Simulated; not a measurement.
Polymorphs of Nb

Theory: DFT r2SCAN, scalar-relativistic, plane waves, PAW. Settings: cutoff 500 eV, Γ-centred meshes no coarser than 0.19 Å⁻¹ for metals and 0.3 Å⁻¹ for insulators (2π included), Gaussian smearing.

All energies are static (0 K, no zero-point motion). Larger cells and other orderings weren't all tried, so the list isn't exhaustive. For metals, differences of a few meV/atom aren't resolved. No run is spin-polarised.

```csv
#,started from,space group,atoms,V (Å³/atom),ΔE (meV/atom),gap on mesh (eV)
1,database cell,R-3m (No. 166),1,18.0,0,0.00
2,database cell,Im-3m (No. 229),1,18.0,0,0.00
3,beta-tungsten (A15) type,Pm-3n (No. 223),8,18.5,102,0.00
4,indium (bct) type,I4/mmm (No. 139),1,18.4,134,0.00
5,omega type,P6/mmm (No. 191),3,18.4,189,0.00
6,alpha-mercury type,R-3m (No. 166),1,18.5,275,0.00
7,dhcp type,P6_3/mmc (No. 194),4,18.6,298,0.00
8,samarium (9R) type,R-3m (No. 166),3,18.6,302,0.00
9,hcp type,P6_3/mmc (No. 194),2,18.6,309,0.00
10,fcc type,Fm-3m (No. 225),1,18.7,331,0.00
11,"alpha-gallium type, changed",Fmmm (No. 69),2,18.7,343,0.00
12,"lonsdaleite type, changed",P6_3/mmc (No. 194),4,19.0,554,0.00
13,beta-tin type,I4_1/amd (No. 141),2,19.0,593,0.00
14,simple hexagonal type,P6/mmm (No. 191),1,19.2,613,0.00
15,simple cubic type,Pm-3m (No. 221),1,19.9,1020,0.00
16,"alpha-boron type, changed",R-3m (No. 166),12,21.5,1030,0.00
17,"graphite type, changed",P6_3/mmc (No. 194),4,21.4,1410,0.00
18,diamond type,Fd-3m (No. 227),2,25.0,2672,0.00
```

The first two are tied within the noise. The first: Space group R-3m (No. 166), trigonal, a = 4.766 Å, c = 2.749 Å. Nb has 8 Nb at 2.75–2.90 Å and 6 Nb at 3.31 Å.

```cif
data_structure
_symmetry_space_group_name_H-M 'R-3m:H'
_symmetry_Int_Tables_number 166
_cell_length_a 4.7658
_cell_length_b 4.7658
_cell_length_c 2.7489
_cell_angle_alpha 90.000
_cell_angle_beta 90.000
_cell_angle_gamma 120.000
_cell_volume 54.07
loop_
_atom_site_label
_atom_site_type_symbol
_atom_site_symmetry_multiplicity
_atom_site_Wyckoff_symbol
_atom_site_fract_x
_atom_site_fract_y
_atom_site_fract_z
_atom_site_occupancy
Nb1 Nb 3 a 0.00000 0.00000 0.00000 1
```

The second: Space group Im-3m (No. 229), cubic, a = 3.305 Å. Around Nb lie 8 Nb at 2.86 Å and 6 Nb at 3.30 Å.

Cost: 27 of the runs behind this (r2SCAN cell relaxation) took 6.2 s to 9.3 min of wall time each (median 1.8 min), on 1 to 8 threads of various Arm Neoverse and Intel Xeon processors (where recorded). Some hosts were shared, so the times are rough. The program was a development build.
